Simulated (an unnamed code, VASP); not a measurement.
# HBr: VASP beside the unnamed code

```
H Br
1.0
     0.00000    3.03488    3.03488
     3.03488    0.00000    3.03488
     3.03488    3.03488    0.00000
H Br
1 1
Direct
  0.00000 0.00000 0.00000
  0.50000 0.50000 0.50000
```

Alike in both runs: task single point; functional PBE; k mesh 12 × 12 × 12; occupations gaussian, width 0.1 eV; no spin polarisation.

|  | VASP | unnamed code |
| --- | --- | --- |
| version | VASP 6.6.1 | unnamed code |
| potentials or method | VASP PAW PBE potentials, release 64 (H, Br) | scalar-relativistic, plane waves, PAW |
| plane-wave cutoff (eV) | 520 | 420 |
| valence electrons in the cell | 8 | 8 |

```tsv
	VASP	unnamed code	unnamed code less VASP
gap on the k mesh at the Fermi level (eV)	none	none	-
pressure (GPa)	-6.3	-6.3	+0.02
```

A gap of «none» marks a metal or a gap that the smearing closes.

Time and hardware:

|  | VASP | unnamed code |
| --- | --- | --- |
| wall time | not given | 4.7 s |
| run on | 1 core | 1 thread |
| processor | Intel Xeon 6975P-C (Granite Rapids) | not recorded |
| launch command | `mpirun -np 1 vasp_std > vasp.out` | `dft run input.yaml --threads 1 --pin off --max-ram 1331MiB --backend cpu --events-out ev --progress --plain --runs-dir out` |

Each time is that of a single run on a shared host, so it is rough. A run may also have computed things that aren't shown. The unnamed code was a development build.
